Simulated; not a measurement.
MnPSe3:

```xyz
10
Lattice="3.1998 1.8474 6.9055 -3.1998 1.8474 6.9055 0.0000 -3.6948 6.9055" Properties=species:S:1:pos:R:3 pbc="T T T"
Se   -2.1134   -0.0149   12.0605
Se    1.0438    1.8377   12.0605
Se    1.0696   -1.8228   12.0605
Se    2.1134    0.0149    8.6560
Se   -1.0438   -1.8377    8.6560
Se   -1.0696    1.8228    8.6560
Mn    0.0000    0.0000    3.4724
Mn    0.0000    0.0000   17.2441
P     0.0000    0.0000    9.2483
P     0.0000    0.0000   11.4682
```

The cell is a database's computed one.

* Program: an electronic-structure code
* Task: relaxation of cell and atoms
* Functional: PBEsol
* Potentials or basis: built-in PAW
* Cutoff: 420 eV (not typed: the program's choice for these potentials)
* k mesh: 5 × 5 × 5
* Occupations: fermi-dirac, width 0.05 eV
* Spin: collinear spin, ferromagnetic start
* Starting moments: [0.0, 0.0, 0.0, 0.0, 0.0, 0.0, 4.0, 4.0, 0.0, 0.0] μB

At the start: volume 24.49 Å³/atom.

Q: Where does the relaxation end?

A: It ends after 8 steps and the volume is 22.18 Å³/atom (-9.5 %); space group R-3 (No. 148, to 0.05 Å); moment 8.59 μB per cell.

Step by step:
| step | energy change (eV) | largest force (eV/Å) | volume (Å³) |
| --- | --- | --- | --- |
| 1 | 0.0000 | 0.3669 | 244.92 |
| 2 | -0.1401 | 0.1774 | 224.91 |
| 3 | -0.1718 | 0.1107 | 228.66 |
| 4 | -0.1811 | 0.0623 | 226.69 |
| 5 | -0.1890 | 0.0343 | 223.77 |
| 6 | -0.1907 | 0.0306 | 220.81 |
| 7 | -0.1912 | 0.0023 | 221.76 |
| 8 | -0.1883 | 0.0023 | 221.76 |

Final structure:
```yaml
crystal:
  lattice:
    - [3.10747, 1.79410, 6.62953]
    - [-3.10747, 1.79410, 6.62953]
    - [0.00000, -3.58820, 6.62953]
  atoms:
    - { symbol: Se, position: [0.23436, 0.93034, 0.58308] }
    - { symbol: Se, position: [0.93034, 0.58308, 0.23436] }
    - { symbol: Se, position: [0.58308, 0.23436, 0.93034] }
    - { symbol: Se, position: [0.76564, 0.06966, 0.41692] }
    - { symbol: Se, position: [0.06966, 0.41692, 0.76564] }
    - { symbol: Se, position: [0.41692, 0.76564, 0.06966] }
    - { symbol: Mn, position: [0.16680, 0.16680, 0.16680] }
    - { symbol: Mn, position: [0.83320, 0.83320, 0.83320] }
    - { symbol: P, position: [0.44406, 0.44406, 0.44406] }
    - { symbol: P, position: [0.55594, 0.55594, 0.55594] }
```

Caveat: the plane-wave basis is chosen anew once the cell has moved, so the energies of steps on either side of that aren't comparable; only a ferromagnetic start was run, and an antiferromagnetic order may lie lower in energy; the PAW data sets come from PBE, with cores solved anew for the run's functional, which leaves a small shift of forces and pressure.

A run of the PBEsol cell relaxation behind this (10 atoms in its input) needed 3.5 min of wall time on 4 threads of Arm Neoverse V2, with a peak memory of 1.3 GiB. Command: `dft run input.yaml --threads 4 --pin off --max-ram 11264MiB --backend cpu --events-out ev --progress --plain --runs-dir out`. The host was shared, so the time is rough. The program was a development build.
